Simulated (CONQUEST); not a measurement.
Crystal: C.

```xyz
4
Lattice="2.5221 0.0000 0.0000 0.0000 2.5221 0.0000 0.0000 0.0000 3.5667" Properties=species:S:1:pos:R:3 pbc="T T T"
C     0.0000    1.2610    0.8917
C     1.2610    0.0000    2.6751
C     0.0000    0.0000    1.7834
C     1.2610    1.2610    0.0000
```

This isn't the form of C at room conditions, which is graphite.

```yaml
Program: CONQUEST 1.3
Task: single point
Functional: PBE
Potentials_or_basis: PseudoDojo NC PBE, DZP, grid cutoff 120 Ha
k_mesh: 10 × 10 × 8
Occupations: fermi-dirac, width 0.05 eV
Spin: no spin polarisation
```

On this cell: pressure 7.7 GPa; largest force zero by symmetry; band gap on the k mesh 4.28 eV.

The same run follows on a disturbed copy (atoms moved at random, drawn with an rms of 0.05 Å):

```
C
1.0
     2.52207    0.00000    0.00000
     0.00000    2.52207    0.00000
     0.00000    0.00000    3.56674
C
4
Direct
  0.00458 0.49736 0.25042
  0.50458 0.99736 0.75042
  0.48754 0.49534 0.99394
  0.98754 0.99534 0.49394
```

Problem. What changes?

Solution. The energy moves by +22.2 meV/atom; pressure 8.2 GPa; largest force 1.750 eV/Å; band gap on the k mesh 3.36 eV.

Forces on the atoms (eV/Å):
```
C   -1.549 -0.213 -0.785
C   -1.549 -0.213 -0.785
C    1.549  0.212  0.786
C    1.549  0.212  0.786
```

Caveats: the box holds several primitive cells, so bands are folded and the points are those of the box's own zone; the basis of atomic orbitals isn't converged, which shifts pressures, moduli and gaps; the run breaks the cell's symmetry a little (some runs).

A k mesh can miss the band edges.

Time and hardware: of two timed runs behind this (PBE single point), the shorter needed 2.8 min of wall time and the longer 2.9 min, on one thread of AMD EPYC 7B13 (Zen 3). Launch command: `Conquest`. The hosts were shared with other jobs, which can slow a run.
